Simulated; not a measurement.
Crystal: Ta2O5.

```
Ta O
1.0
     3.84141    0.00000    0.00000
     0.00000    3.86272    0.00000
    -1.81894    0.00000    6.52896
Ta O
2 5
Direct
  0.35047 0.00000 0.20869
  0.64953 0.00000 0.79131
  0.50000 0.00000 0.50000
  0.81024 0.00000 0.12938
  0.18976 0.00000 0.87062
  0.33788 0.50000 0.20167
  0.66212 0.50000 0.79833
```

The cell comes from a database or a generator and needn't be the stable form of this composition.

```yaml
Program: an electronic-structure code
Task: relaxation of cell and atoms
Functional: RPBE
Potentials_or_basis: built-in PAW
Cutoff: "420 eV (not typed: the program's choice for these potentials)"
k_mesh: 7 × 7 × 4
Occupations: fermi-dirac, width 0.05 eV
Spin: no spin polarisation
```

At the start: volume 13.84 Å³/atom.

Task: How do energy, volume and symmetry change on relaxing?

Result: It ends after 10 steps and the volume is 14.34 Å³/atom (+3.6 %); space group Cmmm (No. 65, to 0.05 Å).

Step by step:
```tsv
step	energy change (eV)	largest force (eV/Å)	volume (Å³)
1	0.0000	0.1203	96.88
2	-0.0668	0.0318	100.65
3	-0.0697	0.0169	100.26
4	-0.0698	0.1013	100.23
5	-0.0701	0.0325	100.18
6	-0.0702	0.0015	100.23
7	-0.0843	0.0018	100.23
8	-0.0839	0.0059	100.36
9	-0.0841	0.0067	100.36
10	-0.0845	0.0066	100.36
```

Final structure:
```
CELL_PARAMETERS angstrom
3.88672 0.00000 -0.02802
0.00000 3.90378 0.00000
-1.88803 0.00000 6.62782
ATOMIC_POSITIONS crystal
Ta 0.35463 0.00000 0.20958
Ta 0.64537 0.00000 0.79042
O 0.50000 0.00000 0.50000
O 0.81498 0.00000 0.13051
O 0.18502 0.00000 0.86949
O 0.35162 0.50000 0.20482
O 0.64838 0.50000 0.79518
```

Caveat: the plane-wave basis is chosen anew once the cell has moved, so the energies of steps on either side of that aren't comparable; the pressure holds a Pulay correction of +0.5 GPa for the finite cutoff; the PAW data sets come from PBE, with cores solved anew for the run's functional, which leaves a small shift of forces and pressure.

Timing: the RPBE cell relaxation behind this (7 atoms in its input) took 38 s of wall time on 4 threads of Arm Neoverse V1, with a peak memory of 0.52 GiB. Command: `dft run input.yaml --threads 4 --pin off --max-ram 11264MiB --backend cpu --events-out ev --progress --plain --runs-dir out`. The host was shared, so the time is rough. The program was a development build.
